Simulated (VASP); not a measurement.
Runs of VASP 6.6.1 on HfRu. The structure is cubic, space group Pm-3m (No. 221). Conventional cell: a = 3.215 Å, b = 3.215 Å, c = 3.215 Å, α = 90.00°, β = 90.00°, γ = 90.00°. Around Hf (site symmetry m-3m) lie 8 Ru at 2.78 Å. Ru (site symmetry m-3m) has 8 Hf at 2.78 Å as nearest neighbours. 

```csv
cell,gap on the mesh (eV),pressure (GPa)
"Pm-3m, 16.62 Å³/atom",none,5.1
"Pm-3m, 18.16 Å³/atom",none,-11.1
"Pm-3m, 17.14 Å³/atom",none,-1.1
"Pm-3m, 18.85 Å³/atom",none,(a)
```

Alike in all rows: task single point; level PBE; potentials or basis VASP PAW PBE potentials, release 64 (Hf_pv, Ru_pv); no spin polarisation; k mesh 14 × 14 × 14; cutoff (eV) 520; smearing gaussian 0.1 eV.

Q: Estimate the missing entries.

A: (a) -16.2.

Caveats: so large a pressure means that the cell lies far from this level's equilibrium, or that cutoff or potentials fall short (some runs).

A k mesh can miss the band edges, and the runs leave out spin-orbit coupling on Hf, Ru.

A gap of «none» marks a metal or a gap under the smearing width.

Timing: 4 timed runs behind this (PBE single point; inputs of 2 atoms) took 17 to 41 s of wall time each, on one MPI rank of Intel Xeon 6975P-C (Granite Rapids). Launch command: `mpirun -np 1 vasp_std > vasp.out`. The hosts were shared with other jobs, which can slow a run.
